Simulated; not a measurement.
**A vibration from a frozen displacement in SrGaSiH**

Level of theory: DFT PBE, scalar-relativistic, plane waves, PAW. The runs took a 420 eV cutoff, a Γ-centred 9×9×8 mesh and Gaussian smearing (0.05 eV). No spin polarisation. Energies are free energies at this smearing, counted from the undisturbed cell; pressure is positive in compression.

The undisturbed cell (as given, not relaxed at this level; it stands at 0.0 GPa, and it needn't be the usual structure):

```
CELL_PARAMETERS angstrom
4.18810 0.00000 0.00000
-2.09405 3.62700 0.00000
0.00000 0.00000 5.00250
ATOMIC_POSITIONS crystal
Sr 0.00000 0.00000 0.00000
Ga 0.66667 0.33333 0.54940
Si 0.33333 0.66667 0.44440
H 0.66667 0.33333 0.90310
```

Every Ga atom is moved by x along the Cartesian unit vector (0.000, 0.000, 1.000); the cell and all other atoms stay fixed. The cell's volume is 75.99 Å³; the moved atoms weigh 69.723 u together and the others 116.713 u.

```
  x (Å)  ΔE (meV/cell) total force on the moved atoms along the move (eV/Å) pressure (GPa)
-0.2000          89.78                                                0.7582         -0.1997
-0.1000          26.02                                                0.4859         -0.1600
 0.0000           0.00                                               -0.0092          0.0378
 0.0500           9.05                                               -0.3668          0.2183
 0.1500          92.39                                               -1.3719          0.8025
```

Task: What frequency belongs to this motion?

Result: The force constant is k = −dF/dx = 6.418 eV/Å², from the parabola through x = -0.1000, 0 and 0.0500. In every cell the moved atoms swing against the rest, so the mass is μ = m₁m₂/(m₁ + m₂) = 43.648 u, and ν̃ = 521.5 cm⁻¹ × √(|k|/μ) = 200 cm⁻¹. Steps this long are already anharmonic: the energies of the same points give k = 5.882 eV/Å², so the harmonic k is uncertain by that gap or more. The pattern needn't be a normal mode: ν̃² is then a weighted mean of the squared nonzero frequencies at the zone centre of this cell, taken without macroscopic field, so it lies between the lowest and the highest of them.

Task: How far does the harmonic law reach?

Result: At x = -0.200 Å, kx²/2 = 128.37 meV against the computed 89.78 meV (-30.1 %): the well softens in this direction at large amplitude.

Cost: 5 of the runs behind this (PBE single point; inputs of 4 atoms) needed 12 to 13 s of wall time each (median 13 s), on one thread (processor not recorded). The program was a development build.
